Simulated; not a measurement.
Wanted: the native input for a run.

* Task: single point
* Functional: PBE
* Potentials or basis: built-in PAW
* Cutoff: 420 eV (not typed: the program's choice for these potentials)
* k mesh: 10 × 10 × 10
* Occupations: gaussian, width 0.026 eV
* Spin: collinear spin, ferromagnetic start
* Starting moments: [3.0, 0.0, 0.0, 0.0] μB

The system is NaCrO2.

```
Cr Na O
1.0
     1.49540    0.86337    5.25411
    -1.49540    0.86337    5.25411
     0.00000   -1.72674    5.25411
Cr Na O
1 1 2
Direct
  0.00000 0.00000 0.00000
  0.50000 0.50000 0.50000
  0.73280 0.73280 0.73280
  0.26720 0.26720 0.26720
```

The cell is a database's computed one.

These files were run (other wordings do the same):

input.yaml

```yaml
crystal:
  lattice:
    - [1.4954021916, 0.8633708579, 5.2541103959]
    - [-1.4954021916, 0.8633708579, 5.2541103959]
    - [0.0, -1.7267417157, 5.2541103959]
  atoms:
    - { symbol: Cr, position: [0.0, 0.0, 0.0], spin: 3.0 }
    - { symbol: Na, position: [0.5, 0.5, 0.5] }
    - { symbol: O, position: [0.73280372, 0.73280372, 0.73280372] }
    - { symbol: O, position: [0.26719628, 0.26719628, 0.26719628] }
hamiltonian:
  xc: pbe
  pseudopotentials: { kind: paw }
magnetization:
  spin_polarized: true
kpoints:
  mp_grid: { grid: [10, 10, 10] }
scf:
  occupations: { method: gaussian, width: 0.026 }
output:
  forces: true
  stress: true
  eigenvalues: true
  write_density: true
  write_potential: true
  elf: true
  volumetric_format: npy
```

Potentials or basis: built-in PAW.

Run with:

```bash
$ dft run input.yaml --threads 2 --pin off --max-ram 5632MiB --backend cpu --events-out ev --progress --plain --runs-dir out
```

It gave:

The pressure is 4.3 GPa. The largest force is 0.040 eV/Å, the band gap on the k mesh is 1.33 eV, indirect (least direct gap 1.55 eV) and the net moment is 3.00 μB per cell. The absolute moment is 3.04 μB per cell and the site moments are Cr +2.43; Na +0.00; O +0.03 μB.

Caveat: the pressure holds a Pulay correction of +0.6 GPa for the finite cutoff; a cell with one magnetic atom can't hold antiferromagnetic order, which such compounds often take.

Wall time 3 s on 2 threads of AMD EPYC 9R45 96-Core Processor (Zen 5), on a shared host, peak memory 0.51 GiB.
